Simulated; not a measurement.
Crystal: TlBi2.

```
CELL_PARAMETERS angstrom
5.70866 0.00000 0.00000
-2.85433 4.94385 0.00000
0.00000 0.00000 3.39376
ATOMIC_POSITIONS crystal
Bi 0.33333 0.66667 0.50000
Bi 0.66667 0.33333 0.50000
Tl 0.00000 0.00000 0.00000
```

The cell is a database's computed one.

| Property | Result |
| --- | --- |
| Program | unnamed code |
| Task | relaxation of cell and atoms |
| Functional | BLYP |
| Potentials or basis | built-in PAW |
| Cutoff | 420 eV (not typed: the program's choice for these potentials) |
| k mesh | 6 × 6 × 8 |
| Occupations | fermi-dirac, width 0.05 eV |
| Spin | no spin polarisation |

At the start: volume 31.93 Å³/atom.

Task: How do energy, volume and symmetry change on relaxing?

Result: It ends after 5 steps and the volume is 35.70 Å³/atom (+11.8 %); space group P6/mmm (No. 191, to 0.05 Å).

Step by step:
| step | energy change (eV) | largest force (eV/Å) | volume (Å³) |
| --- | --- | --- | --- |
| 1 | 0.0000 | 0.0000 | 95.78 |
| 2 | -0.1369 | 0.0000 | 107.40 |
| 3 | -0.1380 | 0.0000 | 107.19 |
| 4 | -0.1383 | 0.0000 | 107.10 |
| 5 | -0.1404 | 0.0000 | 107.10 |

Final structure:
```
Bi Tl
1.0
     5.95111    0.00000    0.00000
    -2.97556    5.15381    0.00000
     0.00000    0.00000    3.49199
Bi Tl
2 1
Direct
  0.33333 0.66667 0.50000
  0.66667 0.33333 0.50000
  0.00000 0.00000 0.00000
```

Caveat: the plane-wave basis is chosen anew once the cell has moved, so the energies of steps on either side of that aren't comparable; the PAW data sets come from PBE, with cores solved anew for the run's functional, which leaves a small shift of forces and pressure.

Time and hardware: the BLYP cell relaxation behind this (3 atoms in its input) took 52 s (wall time) on 2 threads of Intel Xeon at 2.5 GHz (Skylake/Cascade Lake), with a peak memory of 0.45 GiB. Command: `dft run input.yaml --threads 2 --pin off --max-ram 5632MiB --backend cpu --events-out ev --progress --plain --runs-dir out`. The host was shared, so the time is rough. The program was a development build.
